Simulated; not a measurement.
## Relaxation: Ti₃Hg

The input file (plane waves):

```yaml
crystal:
  lattice:
    - [4.160689, 0.0, 0.0]
    - [0.0, 4.160689, 0.0]
    - [0.0, 0.0, 4.160689]
  atoms:
    - { symbol: Ti, position: [0.0, 0.5, 0.5] }
    - { symbol: Ti, position: [0.5, 0.0, 0.5] }
    - { symbol: Ti, position: [0.5, 0.5, 0.0] }
    - { symbol: Hg, position: [0.0, 0.0, 0.0] }
  symmetry: { tolerance: 0.0003 }
kpoints:
  mp_grid: { grid: [8, 8, 8], shift: [0, 0, 0] }
magnetization:
  spin_polarized: false
scf:
  occupations: { method: fermi_dirac }
  lower_state_search: "off"
hamiltonian:
  pseudopotentials: { kind: paw }
  xc: pbe
basis:
  ecutwfc: 420
  fft_grid_basis: typed
relax:
  max_steps: 60
  cell: { p_target: 0.0 }
output:
  forces: true
  stress: true
  eigenvalues: true
  bader: true
  populations: true
  elf: true
  write_potential: true
  volumetric_format: npy
  dos:
    e_range: [-12, 8]
    de: 0.05
    projected: { site_lists: { Hg: [Hg], Ti: [Ti] } }
checkpoint:
  read: saved_state
```

Launch command:

```bash
dft run input.yaml --threads 2 --pin off --max-ram 3584MiB --backend cpu --events-out ev --progress --plain --runs-dir out
```

Origin of the cell: a database entry, scaled a little.

The smearing width isn't typed, so it takes its default of 0.1 eV.

The saved state is a converged single point of the same cell.

Output (shortened):

```
SCF iter   1: F=—  HF=-21312.726778 eV  Δρ=1.80e-3  dr2=1.39e-3
SCF iter   2: F=—  HF=-21312.726659 eV  Δρ=9.11e-4  dr2=4.36e-4
SCF iter   3: F=—  HF=-21312.726635 eV  Δρ=1.76e-4  dr2=3.28e-5
SCF iter   4: F=—  HF=-21312.726437 eV  Δρ=4.93e-5  dr2=1.88e-6
SCF iter   5: F=—  HF=-21312.726436 eV  Δρ=1.61e-5  dr2=1.46e-7
SCF iter   6: F=-21312.726436 eV  HF=-21312.726436 eV  Δρ=3.34e-6  dr2=6.09e-9
relax step   1: F+E_penalty+E_count = -21312.726436 eV  Δ(F+E_penalty+E_count) = +0.000e0 eV  max|allowed force component| = 0.0 eV/Å  Δτ_max = 0.0000 Å  P = -1.705 GPa  Ω = 72.027 Å³  (6 SCF […]
relax step   2: F+E_penalty+E_count = -21312.719333 eV  Δ(F+E_penalty+E_count) = +7.104e-3 eV  max|allowed force component| = 0.0 eV/Å  Δτ_max = 0.0000 Å  P = +2.754 GPa  Ω = 69.312 Å³  energ […]
relax step   3: F+E_penalty+E_count = -21312.732581 eV  Δ(F+E_penalty+E_count) = -6.144e-3 eV  max|allowed force component| = 0.0 eV/Å  Δτ_max = 0.0000 Å  P = -0.067 GPa  Ω = 70.964 Å³  energ […]
relax step   4: F+E_penalty+E_count = -21312.732597 eV  Δ(F+E_penalty+E_count) = -1.647e-5 eV  max|allowed force component| = 0.0 eV/Å  Δτ_max = 0.0000 Å  P = +0.002 GPa  Ω = 70.921 Å³  energ […]
relax step   5: F+E_penalty+E_count = -21312.732376 eV  Δ(F+E_penalty+E_count) = +2.206e-4 eV  max|allowed force component| = 0.0 eV/Å  Δτ_max = 0.0000 Å  P = +0.005 GPa  Ω = 70.921 Å³  stress off target by 4.83e-3 GPa […]
SCF 5 converged in 8 iterations: F = -21312.732376 eV  dr2 = 5.35e-16
basis re-selected at this cell: Δ(F+E_penalty+E_count) = +2.206e-4 eV, ΔP = +0.003 GPa vs the last step (what re-selecting the basis moved, of the pressure what is left beyond the Pulay corre […]
SCF converged after 8 iterations
Free energy (F): -21312.732376 eV
Harris-Foulkes:  -21312.732376 eV  (|F-HF|=3.64e-12)
Internal energy: -21312.553714 eV  (E = F + TS)
E sigma→0 (E₀):  -21312.643045 eV
Entropy (-TS):   -0.178662 eV (-44.665 meV/atom)
Fermi energy:    15.039636 eV
--- Per-component energies (eV) ---
  E_band       = -807.374685
  E_kinetic    = 1420.802046
  E_local      = -4832.773334  (includes V_loc(G=0)·N_el)
  E_nonlocal   = 93.355766
  E_hartree    = 2045.717609
  E_xc         = -514.813437
  E_vxc        = -630.946644  (∫ρ·V_xc dr)
  E_paw        = -13084.305414  (= ΣΔE_a)
  E_vpaw       = -949.249005  (= ΣTr[D̂ρ^β])
  E_aug_tail   = 0.001269  (compensation charges beyond the density's cutoff)
  E_ewald      = -6440.538220
  E_smearing   = -0.178662  (= −TS)
  Σ components = -21312.732376   (vs F -21312.732376, Δ=0.00e0)
--- Forces (eV/Å), atoms counted from 1 ---
  atom   1  Ti    -0.000000     0.000000     0.000000
  atom   2  Ti     0.000000    -0.000000    -0.000000
  atom   3  Ti     0.000000     0.000000     0.000000
  atom   4  Hg     0.000000    -0.000000    -0.000000
  max |Σ_I F_I| component: 0.0 eV/Å
--- Stress (GPa, compression-positive) ---
        0.004834       0.000000      -0.000000
       -0.000000       0.004834      -0.000000
       -0.000000      -0.000000       0.004834
  P = ⅓ Tr σ = 0.0048 GPa (0.048 kbar)
--- Relaxed structure (4 steps of the walk, 3 accepted, 1 SCFs on fresh bases) ---
  F+E_penalty+E_count = -21312.732376 eV   max|allowed force component| = 0.0 eV/Å   (the final SCF, on the basis selected at the relaxed cell)
  cell:  # Å, volume = 70.9212 Å³
    - [4.139285, 0.0, 0.0]
    - [0.0, 4.139285, 0.0]
    - [0.0, 0.0, 4.139285]
  atoms:
    - { symbol: Ti, position: [0.0, 0.5, 0.5] }
    - { symbol: Ti, position: [0.5, 0.0, 0.5] }
    - { symbol: Ti, position: [0.5, 0.5, 0.0] }
    - { symbol: Hg, position: [0.0, 0.0, 0.0] }
--- Löwdin populations: 4 sites ---
  site symbol       q [e]
     0     Ti     11.9954
     1     Ti     11.9954
     2     Ti     11.9954
     3     Hg     19.0258
  spilling = 0.017642 (of n_electrons = 56.000000)
--- Bader charges: 4 sites ---
  site symbol  charge [e]  shift [e]
     0     Ti      0.6467     0.0016
     1     Ti      0.6467     0.0016
     2     Ti      0.6467     0.0016
     3     Hg     -1.9401     0.0049
  estimated error of the sums over rays = 4.1e-4 e
```

The starting structure.

Space group Pm-3m (No. 221); the run's cell has a = 4.161 Å, b = 4.161 Å, c = 4.161 Å, α = 90.00°, β = 90.00°, γ = 90.00°. Shortest distances: Ti–Ti 2.94 Å, Hg–Ti 2.94 Å.

The relaxed structure.

Space group Pm-3m (No. 221); the run's cell has a = 4.139 Å, b = 4.139 Å, c = 4.139 Å, α = 90.00°, β = 90.00°, γ = 90.00°. Shortest distances: Ti–Ti 2.93 Å, Hg–Ti 2.93 Å.

* Free energy lowered by: 1.5 meV/atom
* Volume change: -1.54 %
* Final pressure: 0.00 GPa
* Relaxation steps listed: 5
* Formation energy (elements under the same functional, gases as molecules, uncorrected): -0.050 eV/atom
* Gap on the mesh: none (metal)

Caveats: no moments, though an odd count or open d shells may carry them; no spin-orbit coupling, though heavy elements are present; the relaxation held the start's symmetry, so the end may be a saddle point.

The run took 37 s on 2 threads of Intel(R) Xeon(R) Platinum 8259CL CPU @ 2.50GHz (Skylake/Cascade Lake) (shared host), peak memory 0.47 GiB, from a saved density.
